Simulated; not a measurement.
# ZnS (Wurtzite-6H) (P6_3mc): further runs

One crystal, ZnS (Wurtzite-6H), is run at these levels: PBE, revPBE, LDA; tasks: band structure, single point, equation of state.

All numbers are computed with an electronic-structure code; they aren't measurements. Logs are shortened: lines on timing, memory, paths and dates and some standing lists are left out, and cuts for length are marked.

**What was measured.**

A printed reference work, monograph reports, for a bulk crystal of ZnS at 4 K: band gap 3.911 eV (direct).

The runs below are set against these values where they give the same quantity.

## 1. The crystal as given

It takes space group P6_3mc (No. 186, hexagonal). Conventional cell: a = 3.812 Å, b = 3.812 Å, c = 18.690 Å, α = 90.00°, β = 90.00°, γ = 120.00°. Around Zn (site symmetry 3m) lie 4 S at 2.33 to 2.34 Å. Zn (site symmetry 3m) has 4 S at 2.33 to 2.34 Å as nearest neighbours. Around Zn (site symmetry 3m) lie 4 S at 2.33 to 2.34 Å. Around S (site symmetry 3m) lie 4 Zn at 2.33 to 2.34 Å. S (site symmetry 3m) has 4 Zn at 2.33 to 2.34 Å as nearest neighbours. S (site symmetry 3m) is surrounded by 4 Zn at 2.33 to 2.34 Å.

## 2. Band structure, PBE

input.yaml

```yaml
crystal:
  lattice:
    - [3.812, 0.0, 0.0]
    - [-1.906, 3.3012888392, 0.0]
    - [0.0, 0.0, 18.68999]
  atoms:
    - { symbol: Zn, position: [0.3333333333, 0.6666666667, 0.83333] }
    - { symbol: Zn, position: [0.6666666667, 0.3333333333, 0.33333] }
    - { symbol: Zn, position: [0.6666666667, 0.3333333333, 0.66667] }
    - { symbol: Zn, position: [0.3333333333, 0.6666666667, 0.16667] }
    - { symbol: Zn, position: [0.0, 0.0, 0.5] }
    - { symbol: Zn, position: [0.0, 0.0, 0.0] }
    - { symbol: S, position: [0.3333333333, 0.6666666667, 0.95833] }
    - { symbol: S, position: [0.6666666667, 0.3333333333, 0.45833] }
    - { symbol: S, position: [0.6666666667, 0.3333333333, 0.79167] }
    - { symbol: S, position: [0.3333333333, 0.6666666667, 0.29167] }
    - { symbol: S, position: [0.0, 0.0, 0.625] }
    - { symbol: S, position: [0.0, 0.0, 0.125] }
hamiltonian:
  xc: pbe
  pseudopotentials: { kind: paw }
kpoints:
  mp_grid: { grid: [8, 8, 2] }
  band_path:
    path:
      - [[0.0, 0.0, 0.0], [0.5, 0.0, 0.0], [0.3333333333, 0.3333333333, 0.0], [0.0, 0.0, 0.0], [0.0, 0.0, 0.5], [0.5, 0.0, 0.5], [0.3333333333, 0.3333333333, 0.5], [0.0, 0.0, 0.5]]
      - [[0.5, 0.0, 0.5], [0.5, 0.0, 0.0]]
      - [[0.3333333333, 0.3333333333, 0.0], [0.3333333333, 0.3333333333, 0.5]]
    npoints: 10
scf:
  occupations: { method: fermi_dirac, width: 0.05 }
  n_extra_bands: 30
output:
  forces: true
  stress: true
  eigenvalues: true
  fatbands: true
```

Potentials or basis: built-in PAW.

On the command line:

```bash
dft run input.yaml --threads 2 --pin off --max-ram 5120MiB --backend cpu --events-out ev --progress --plain --runs-dir out
```

The program printed:

```text
Warning: RAYON_NUM_THREADS=2 ignored (pool sized by the plan → 2); use --threads N
scf.n_extra_bands = 30 over 54 filled bands (N_el = 108.0): the run solves 84 bands
Engine: dft, aarch64-unknown-linux-gnu
Pseudopotentials: kind: paw
Pseudopotential: Zn, paw, valence charge 12, recommended cutoff 420 eV (normal), Zn.paw
Pseudopotential: S, paw, valence charge 6, recommended cutoff 420 eV (normal), S.paw
Functional definition: PBE
  parameter kappa = 0.804
  parameter beta = 0.06672455060314922
  exchange = pbe_x(kappa = kappa, mu = beta*pi^2/3)
  correlation = pbe_c(beta = beta)
Crystal: 12 atoms, lattice volume = 235.204 Å³
Basis set: ecut = 420 eV, 4611 PW (Γ), exchange–correlation on 54×54×250 points (8 copies of the dense FFT grid, shifted against one another)
Bands: 84, of which v1, the nominal top of the filled ones, is band 54 counted from 1 (53 counted from 0)
Symmetry: 12 space group operations
Space group: P63mc (ITA 186), of the structure as read, at distance tolerance 6.2e-5 Å
k-points: 20 of 128
Non-local potential: Zn, projectors of the file, l = 0: 2, l = 1: 2, l = 2: 3, l = 3: 1
Non-local potential: S, projectors of the file, l = 0: 2, l = 1: 2, l = 2: 2
PAW form: soft (Blöchl's): semilocal exchange-correlation on the pseudo side does not see the compensation charge
PAW one-centre angular grid: Zn, 590 points (default); XC on 64 Gauss nodes
PAW one-centre angular grid: S, 110 points (default); XC on 64 Gauss nodes
Initial density: superposition of atomic densities (neutral atoms: chi_scale 0, normalization atom), corrected by the library's trained network
Initial wavefunctions: pseudopotential atomic-orbital guess
Functional: x = pbe(κ = 0.804, μ = 0.2195149727645171), c = pbe(β = 0.06672455060314922)
SCF iter   1: F=—  HF=-25336.351383 eV  |F-HF|=—  |Δ(HF+E_count)|=         —  Δρ=5.94e-4  dr2=1.76e-3  ethr=1.77e-3  ⟨swp⟩=7.2  Hψ=8117  notcnv=0  defer=146
preconditioner: auto → Resta (q_TF=auto, 2.396 Å⁻¹)  ε∞=4.7  [insulator: Δε(μ)=2.156 eV  Ē_g=13.076 eV  σ=0.050 eV  W_gap=1.00  n_scr=68 (ndim 8)  ℏωp=25.2 eV  f_vac=0.030  D(μ)=0.00/eV (n_scr^D=0)  ε∞_Penn≈4.7]
SCF iter   2: F=—  HF=-25336.351031 eV  |F-HF|=—  |Δ(HF+E_count)|=   3.53e-4  Δρ=5.09e-4  dr2=7.04e-4  ethr=1.63e-6  ⟨swp⟩=2.6  Hψ=3019  notcnv=0  defer=258
SCF iter   3: F=—  HF=-25336.351223 eV  |F-HF|=—  |Δ(HF+E_count)|=   1.92e-4  Δρ=3.43e-4  dr2=1.43e-4  ethr=6.52e-7  ⟨swp⟩=2.0  Hψ=2272  notcnv=0  defer=258
SCF iter   4: F=—  HF=-25336.351135 eV  |F-HF|=—  |Δ(HF+E_count)|=   8.76e-5  Δρ=9.51e-5  dr2=2.31e-5  ethr=1.32e-7  ⟨swp⟩=2.0  Hψ=2178  notcnv=0  defer=258
SCF iter   5: F=—  HF=-25336.350921 eV  |F-HF|=—  |Δ(HF+E_count)|=   2.14e-4  Δρ=3.74e-5  dr2=4.05e-6  ethr=2.14e-8  ⟨swp⟩=2.0  Hψ=2140  notcnv=0  defer=258
SCF iter   6: F=—  HF=-25336.350923 eV  |F-HF|=—  |Δ(HF+E_count)|=   2.17e-6  Δρ=8.99e-6  dr2=2.76e-7  ethr=3.75e-9  ⟨swp⟩=2.4  Hψ=2289  notcnv=0  defer=258
SCF iter   7: F=-25336.350923 eV  HF=-25336.350923 eV  |F-HF|=7.19e-9  |Δ(HF+E_count)|=   2.49e-7  Δρ=3.57e-6  dr2=2.26e-8  ethr=9.26e-11  ⟨swp⟩=11.8  Hψ=9045  notcnv=0
SCF 1 converged in 7 iterations: F = -25336.350923 eV  dr2 = 2.26e-8
NSCF: frozen V_eff on 93 k-points
SCF converged after 7 iterations
Free energy (F): -25336.350923 eV
Harris-Foulkes:  -25336.350923 eV  (|F-HF|=7.19e-9)
Internal energy: -25336.350923 eV  (E = F + TS)
E sigma→0 (E₀):  -25336.350923 eV
Fermi energy:    6.994872 eV
--- Per-component energies (eV) ---
  E_band       = 37.347555
  E_kinetic    = 1431.294560
  E_local      = -12226.449972  (includes V_loc(G=0)·N_el)
  E_nonlocal   = 3856.095972
  E_hartree    = 5113.895323
  E_xc         = -1407.162090
  E_vxc        = -838.334445  (∫ρ·V_xc dr)
  E_paw        = -14570.647735  (= ΣΔE_a)
  E_vpaw       = -2413.050054  (= ΣTr[D̂ρ^β])
  E_aug_tail   = -0.002223  (compensation charges beyond the density's cutoff)
  E_ewald      = -7533.374756
  E_smearing   = -0.000000  (= −TS)
  E_closure    = 0.000000  (closes the sum)
  Σ components = -25336.350923   (vs F -25336.350923, Δ=0.00e0)
--- Forces (eV/Å), atoms counted from 1 ---
  atom   1  Zn    -0.00000000    -0.00000000     0.00250746
  atom   2  Zn    -0.00000000     0.00000000     0.00250746
  atom   3  Zn     0.00000000    -0.00000000     0.01307777
  atom   4  Zn     0.00000000     0.00000000     0.01307777
  atom   5  Zn     0.00000000     0.00000000    -0.00355876
  atom   6  Zn    -0.00000000    -0.00000000    -0.00355876
  atom   7  S      0.00000000     0.00000000    -0.02978236
  atom   8  S      0.00000000    -0.00000000    -0.02978236
  atom   9  S      0.00000000     0.00000000    -0.00667278
  atom  10  S     -0.00000000    -0.00000000    -0.00667278
  atom  11  S     -0.00000000     0.00000000     0.02442957
  atom  12  S      0.00000000    -0.00000000     0.02442957
  max |Σ_I F_I| component: 1.80e-6 eV/Å
--- Stress (GPa, compression-positive) ---
        2.098284       0.000000       0.000000
        0.000000       2.098284       0.000000
        0.000000       0.000000       2.154507
  P = ⅓ Tr σ = 2.1170 GPa (21.170 kbar)
--- Band table (eV; the first three rows and the last of 20) ---
  k-point 0: bands = ["-7.3201", "-7.1183", "-7.1101", "-6.6518", "-6.6433", "-6.3775", "-0.4887", "-0.4850", "-0.4820", "-0.4820", "-0.4774", "-0.4622", "-0.4622", "-0.4428", "-0.4428", "-0.4061", "-0.4061", "-0.3920", "-0.3920", "-0.3759", "-0.3759", "-0.3367", "-0.3289", "0.0037", "0.0037", "0.0073", "0.0073", "0.0224", "0.0224", "0.0275", "0.0275", "0.0467", "0.0467", "0.0565", "0.0565", "0.2226", "0.5364", "1.9598", "1.9692", "4.1652", "4.1824", "4.9912", "4.9912", "5.1850", "5.1850", "5.1972", "5.1972", "5.6236", "5.6236", "5.6347", "5.6347", "5.8522", "5.8756", "5.8756", "8.0377", "9.0852", "9.1337", "9.2097", "9.2414", "9.3749", "12.1556", "12.1967", "12.1967", "12.2460", "12.2989", "12.4255", "12.4255", "12.6402", "12.6402", "12.7303", "12.7303", "12.9965", "12.9965", "13.1509", "13.1509", "13.6525", "13.7848", "14.9057", "16.3338", "16.3338", "16.6878", "16.6878", "17.3550", "17.3550"]
  k-point 1: bands = ["-7.2665", "-7.2665", "-6.8913", "-6.8913", "-6.4528", "-6.4528", "-0.4873", "-0.4873", "-0.4749", "-0.4749", "-0.4749", "-0.4749", "-0.4457", "-0.4457", "-0.4243", "-0.4243", "-0.4243", "-0.4243", "-0.3813", "-0.3813", "-0.3813", "-0.3813", "-0.0901", "-0.0901", "0.0057", "0.0057", "0.0057", "0.0057", "0.0240", "0.0240", "0.0240", "0.0240", "0.0523", "0.0523", "0.0523", "0.0523", "1.0784", "1.0784", "3.0255", "3.0255", "5.0438", "5.0438", "5.0438", "5.0438", "5.2669", "5.2669", "5.4026", "5.4026", "5.4026", "5.4026", "5.8073", "5.8073", "5.8073", "5.8073", "8.5152", "8.5152", "9.1456", "9.1456", "9.4082", "9.4082", "12.1951", "12.1951", "12.2837", "12.2837", "12.2837", "12.2837", "12.7201", "12.7201", "12.7201", "12.7201", "12.7670", "12.7670", "13.0644", "13.0644", "13.0644", "13.0644", "14.5690", "14.5690", "16.5566", "16.5566", "16.5566", "16.5566", "17.2115", "17.2115"]
  k-point 2: bands = ["-7.2146", "-7.0212", "-7.0129", "-6.5773", "-6.5689", "-6.3194", "-0.5030", "-0.4981", "-0.4806", "-0.4647", "-0.4609", "-0.4388", "-0.4302", "-0.4204", "-0.4196", "-0.4070", "-0.3968", "-0.3776", "-0.3708", "-0.3633", "-0.3444", "-0.3160", "-0.3034", "-0.0123", "-0.0078", "-0.0047", "0.0051", "0.0088", "0.0185", "0.0207", "0.0354", "0.0415", "0.0514", "0.0593", "0.0614", "0.2592", "0.6936", "2.0084", "2.0166", "3.9161", "3.9415", "4.2384", "4.5176", "4.5371", "4.7453", "4.9328", "4.9673", "4.9752", "5.1269", "5.2187", "5.4626", "5.4711", "5.7213", "5.7460", "8.8234", "9.6555", "9.7849", "9.8107", "9.8798", "10.0647", "11.5267", "11.5797", "11.9102", "12.2883", "12.4565", "12.4666", "12.5114", "12.6990", "12.7568", "12.7633", "12.9282", "13.1911", "13.2201", "13.4293", "13.4296", "13.6720", "13.8157", "14.7225", "15.4124", "15.8045", "16.2662", "16.5753", "16.6705", "16.9078"]
  k-point 19: bands = ["-6.2172", "-6.2172", "-6.1543", "-6.1543", "-6.0953", "-6.0953", "-0.4093", "-0.4093", "-0.3754", "-0.3754", "-0.3219", "-0.3219", "-0.2918", "-0.2918", "-0.2576", "-0.2576", "-0.2041", "-0.2041", "-0.1053", "-0.1053", "-0.0753", "-0.0753", "-0.0334", "-0.0334", "0.0042", "0.0042", "0.0264", "0.0264", "0.0450", "0.0450", "0.2389", "0.2389", "0.2806", "0.2806", "0.3521", "0.3521", "1.0514", "1.0514", "1.2711", "1.2711", "1.4187", "1.4187", "2.6219", "2.6219", "2.9582", "2.9582", "3.3640", "3.3640", "3.8242", "3.8242", "4.1977", "4.1977", "4.4559", "4.4559", "10.2974", "10.2974", "10.6073", "10.6073", "11.0062", "11.0062", "11.7880", "11.7880", "12.0180", "12.0180", "12.4823", "12.4823", "13.1192", "13.1192", "13.8585", "13.8585", "14.3607", "14.3607", "14.7445", "14.7445", "15.4124", "15.4124", "15.6076", "15.6076", "16.4669", "16.4669", "16.9474", "16.9474", "17.1395", "17.1395"]
```

Wall time 2.3 min (2 threads of Arm Neoverse V2, shared host); peak memory 1.1 GiB.

Results:

* Free energy: -25336.3509 eV
* Pressure: 2.1 GPa
* Largest force: 0.030 eV/Å
* Band gap on the k mesh: 2.16 eV, direct
* Band gap along the path: 2.16 eV, direct

Forces on the atoms (eV/Å):
```
Zn   0.000  0.000  0.003
Zn   0.000  0.000  0.003
Zn   0.000  0.000  0.013
Zn   0.000  0.000  0.013
Zn   0.000  0.000 -0.004
Zn   0.000  0.000 -0.004
S    0.000  0.000 -0.030
S    0.000  0.000 -0.030
S    0.000  0.000 -0.007
S    0.000  0.000 -0.007
S    0.000  0.000  0.024
S    0.000  0.000  0.024
```

Levels at the corners of the path, in eV from the valence-band top:
```tsv
point	band 50	band 51	band 52	band 53	band 54	band 55	band 56	band 57	band 58	band 59
Γ	-0.24	-0.24	-0.02	0.00	0.00	2.16	3.21	3.26	3.33	3.37
M	-1.50	-1.27	-1.26	-1.10	-0.88	3.43	3.56	3.60	3.87	4.03
K	-2.03	-1.90	-1.55	-1.49	-1.49	4.42	4.42	4.42	5.34	5.44
Γ	-0.24	-0.24	-0.02	0.00	0.00	2.16	3.21	3.26	3.33	3.37
A	-0.47	-0.07	-0.07	-0.07	-0.07	2.64	2.64	3.27	3.27	3.53
L	-1.62	-1.22	-1.22	-0.99	-0.99	3.36	3.36	3.85	3.85	4.14
H	-1.91	-1.71	-1.71	-1.56	-1.56	4.67	4.67	4.75	4.75	4.87
A	-0.47	-0.07	-0.07	-0.07	-0.07	2.64	2.64	3.27	3.27	3.53
L	-1.62	-1.22	-1.22	-0.99	-0.99	3.36	3.36	3.85	3.85	4.14
M	-1.50	-1.27	-1.26	-1.10	-0.88	3.43	3.56	3.60	3.87	4.03
K	-2.03	-1.90	-1.55	-1.49	-1.49	4.42	4.42	4.42	5.34	5.44
H	-1.91	-1.71	-1.71	-1.56	-1.56	4.67	4.67	4.75	4.75	4.87
```

Caveat: the cell's inner coordinates are idealised or old, which leaves forces on the atoms.

## 3. Band structure, revPBE

Changes to input.yaml since step 2:

```diff
@@ -19,3 +19,3 @@
 hamiltonian:
-  xc: pbe
+  xc: revpbe
   pseudopotentials: { kind: paw }
@@ -36,2 +36,6 @@
   eigenvalues: true
-  fatbands: true
+  fatbands: false
+  write_density: true
+  write_potential: true
+  elf: true
+  volumetric_format: npy
```

Potentials or basis: built-in PAW.

On the command line:

```bash
dft run input.yaml --threads 2 --pin off --max-ram 5120MiB --backend cpu --events-out ev --progress --plain --runs-dir out
```

It took 80 s on 2 threads of Arm Neoverse V2, shared host; peak memory 1.2 GiB.

It converged, with:

* Free energy: -25374.3575 eV
* Pressure: 4.0 GPa
* Largest force: 0.029 eV/Å
* Band gap on the k mesh: 2.29 eV, direct
* Band gap along the path: 2.29 eV, direct

Forces on the atoms (eV/Å):
```
Zn   0.000  0.000  0.002
Zn   0.000  0.000  0.002
Zn   0.000  0.000  0.012
Zn   0.000  0.000  0.012
Zn   0.000  0.000 -0.002
Zn   0.000  0.000 -0.002
S    0.000  0.000 -0.029
S    0.000  0.000 -0.029
S    0.000  0.000 -0.006
S    0.000  0.000 -0.006
S    0.000  0.000  0.024
S    0.000  0.000  0.024
```

Levels at the corners of the path, in eV from the valence-band top:
```tsv
point	band 51	band 52	band 53	band 54	band 55	band 56	band 57	band 58
Γ	-0.24	-0.02	0.00	0.00	2.29	3.31	3.36	3.43
M	-1.26	-1.26	-1.09	-0.88	3.53	3.66	3.70	3.96
K	-1.89	-1.54	-1.48	-1.48	4.51	4.51	4.51	5.40
Γ	-0.24	-0.02	0.00	0.00	2.29	3.31	3.36	3.43
A	-0.07	-0.07	-0.07	-0.07	2.75	2.75	3.36	3.36
L	-1.21	-1.21	-0.98	-0.98	3.47	3.47	3.94	3.94
H	-1.69	-1.69	-1.55	-1.55	4.75	4.75	4.83	4.83
A	-0.07	-0.07	-0.07	-0.07	2.75	2.75	3.36	3.36
L	-1.21	-1.21	-0.98	-0.98	3.47	3.47	3.94	3.94
M	-1.26	-1.26	-1.09	-0.88	3.53	3.66	3.70	3.96
K	-1.89	-1.54	-1.48	-1.48	4.51	4.51	4.51	5.40
H	-1.69	-1.69	-1.55	-1.55	4.75	4.75	4.83	4.83
```

Caveat: the cell's inner coordinates are idealised or old, which leaves forces on the atoms; the PAW data sets come from PBE, with cores solved anew for the run's functional, which leaves a small shift of forces and pressure.

## 4. Band structure, PBE

Changes to input.yaml since step 3:

```diff
@@ -19,4 +19,4 @@
 hamiltonian:
-  xc: revpbe
-  pseudopotentials: { kind: paw }
+  xc: pbe
+  pseudopotentials: { kind: paw, core: small }
 kpoints:
@@ -37,5 +37 @@
   fatbands: false
-  write_density: true
-  write_potential: true
-  elf: true
-  volumetric_format: npy
```

Potentials or basis: built-in PAW.

On the command line:

```bash
dft run input.yaml --threads 2 --pin off --max-ram 5120MiB --backend cpu --events-out ev --progress --plain --runs-dir out
```

The program printed:

```text
Warning: of Zn the run reads no dataset of the core that `hamiltonian.pseudopotentials.core` asks for: this build lists none beside the file that it uses, or the input names that file
[... 79 lines left out ...]
  k-point 2: bands = ["-7.2146", "-7.0212", "-7.0129", "-6.5773", "-6.5689", "-6.3194", "-0.5030", "-0.4981", "-0.4806", "-0.4647", "-0.4609", "-0.4388", "-0.4302", "-0.4204", "-0.4196", "-0.4070", "-0.3968", "-0.3776", "-0.3708", "-0.3633", "-0.3444", "-0.3160", "-0.3034", "-0.0123", "-0.0078", "-0.0047", "0.0051", "0.0088", "0.0185", "0.0207", "0.0354", "0.0415", "0.0514", "0.0593", "0.0614", "0.2592", "0.6936", "2.0084", "2.0166", "3.9161", "3.9415", "4.2384", "4.5176", "4.5371", "4.7453", "4.9328", "4.9673", "4.9752", "5.1269", "5.2187", "5.4626", "5.4711", "5.7213", "5.7460", "8.8234", "9.6555", "9.7849", "9.8107", "9.8798", "10.0647", "11.5267", "11.5797", "11.9102", "12.2883", "12.4565", "12.4666", "12.5114", "12.6990", "12.7568", "12.7633", "12.9282", "13.1911", "13.2201", "13.4293", "13.4296", "13.6720", "13.8157", "14.7225", "15.4124", "15.8045", "16.2662", "16.5753", "16.6705", "16.9078"]
  k-point 19: bands = ["-6.2172", "-6.2172", "-6.1543", "-6.1543", "-6.0953", "-6.0953", "-0.4093", "-0.4093", "-0.3754", "-0.3754", "-0.3219", "-0.3219", "-0.2918", "-0.2918", "-0.2576", "-0.2576", "-0.2041", "-0.2041", "-0.1053", "-0.1053", "-0.0753", "-0.0753", "-0.0334", "-0.0334", "0.0042", "0.0042", "0.0264", "0.0264", "0.0450", "0.0450", "0.2389", "0.2389", "0.2806", "0.2806", "0.3521", "0.3521", "1.0514", "1.0514", "1.2711", "1.2711", "1.4187", "1.4187", "2.6219", "2.6219", "2.9582", "2.9582", "3.3640", "3.3640", "3.8242", "3.8242", "4.1977", "4.1977", "4.4559", "4.4559", "10.2974", "10.2974", "10.6073", "10.6073", "11.0062", "11.0062", "11.7880", "11.7880", "12.0180", "12.0180", "12.4823", "12.4823", "13.1192", "13.1192", "13.8585", "13.8585", "14.3607", "14.3607", "14.7445", "14.7445", "15.4124", "15.4124", "15.6076", "15.6076", "16.4669", "16.4669", "16.9474", "16.9474", "17.1395", "17.1395"]
```

It took 80 s on 2 threads of Arm Neoverse V2, shared host; peak memory 1.1 GiB.

Results:

* Free energy: -25336.3509 eV
* Pressure: 2.1 GPa
* Largest force: 0.030 eV/Å
* Band gap on the k mesh: 2.16 eV, direct
* Band gap along the path: 2.16 eV, direct

Forces in eV/Å, atoms in the order of the input:
```
Zn   0.000  0.000  0.003
Zn   0.000  0.000  0.003
Zn   0.000  0.000  0.013
Zn   0.000  0.000  0.013
Zn   0.000  0.000 -0.004
Zn   0.000  0.000 -0.004
S    0.000  0.000 -0.030
S    0.000  0.000 -0.030
S    0.000  0.000 -0.007
S    0.000  0.000 -0.007
S    0.000  0.000  0.024
S    0.000  0.000  0.024
```

Levels at the corners of the path, in eV from the valence-band top:
```tsv
point	band 50	band 51	band 52	band 53	band 54	band 55	band 56	band 57	band 58	band 59
Γ	-0.24	-0.24	-0.02	0.00	0.00	2.16	3.21	3.26	3.33	3.37
M	-1.50	-1.27	-1.26	-1.10	-0.88	3.43	3.56	3.60	3.87	4.03
K	-2.03	-1.90	-1.55	-1.49	-1.49	4.42	4.42	4.42	5.34	5.44
Γ	-0.24	-0.24	-0.02	0.00	0.00	2.16	3.21	3.26	3.33	3.37
A	-0.47	-0.07	-0.07	-0.07	-0.07	2.64	2.64	3.27	3.27	3.53
L	-1.62	-1.22	-1.22	-0.99	-0.99	3.36	3.36	3.85	3.85	4.14
H	-1.91	-1.71	-1.71	-1.56	-1.56	4.67	4.67	4.75	4.75	4.87
A	-0.47	-0.07	-0.07	-0.07	-0.07	2.64	2.64	3.27	3.27	3.53
L	-1.62	-1.22	-1.22	-0.99	-0.99	3.36	3.36	3.85	3.85	4.14
M	-1.50	-1.27	-1.26	-1.10	-0.88	3.43	3.56	3.60	3.87	4.03
K	-2.03	-1.90	-1.55	-1.49	-1.49	4.42	4.42	4.42	5.34	5.44
H	-1.91	-1.71	-1.71	-1.56	-1.56	4.67	4.67	4.75	4.75	4.87
```

Caveat: the cell's inner coordinates are idealised or old, which leaves forces on the atoms.

(Continued in part 2 of 2.)
